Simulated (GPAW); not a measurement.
The system is HgSe.

```xyz
2
Lattice="0.0000 3.0390 3.0390 3.0390 0.0000 3.0390 3.0390 3.0390 0.0000" Properties=species:S:1:pos:R:3 pbc="T T T"
Hg    0.0000    0.0000    0.0000
Se    4.5585    4.5585    4.5585
```

* Program: GPAW 26.7.0
* Task: relaxation of cell and atoms
* Functional: PBEsol
* Potentials or basis: PAW data sets generated in the run's folder for this functional
* Cutoff: 600 eV
* Basis: pw
* k mesh: 8 × 8 × 8
* Occupations: fermi-dirac, width 0.05 eV
* Spin: no spin polarisation

At the start: pressure 1.9 GPa; volume 28.07 Å³/atom.

How do energy, volume and symmetry change on relaxing?

Over 3 steps the energy falls by 5.7 meV/atom and the volume is 29.00 Å³/atom (+3.3 %); space group F-43m (No. 216, to 0.05 Å).

The path:
```tsv
step	energy change (eV)	largest force (eV/Å)	pressure (GPa)	volume (Å³)
1	0.0000	0.0000	1.90	56.13
2	-0.0043	0.0000	1.48	56.54
3	-0.0114	0.0000	0.07	58.00
```

Final structure:
```cif
data_structure
_symmetry_space_group_name_H-M 'P 1'
_symmetry_Int_Tables_number 1
_cell_length_a 4.3448
_cell_length_b 4.3448
_cell_length_c 4.3448
_cell_angle_alpha 60.000
_cell_angle_beta 60.000
_cell_angle_gamma 60.000
_cell_volume 58.00
loop_
_atom_site_label
_atom_site_type_symbol
_atom_site_fract_x
_atom_site_fract_y
_atom_site_fract_z
_atom_site_occupancy
Hg1 Hg 0.00000 0.00000 0.00000 1
Se1 Se 0.75000 0.75000 0.75000 1
```

Caveat: the real-space grid changes only in steps as the cell moves.

Time and hardware: the PBEsol cell relaxation behind this (2 atoms in its input) took 45 s of wall time on one thread of Arm Neoverse V2. The host was shared with other jobs.
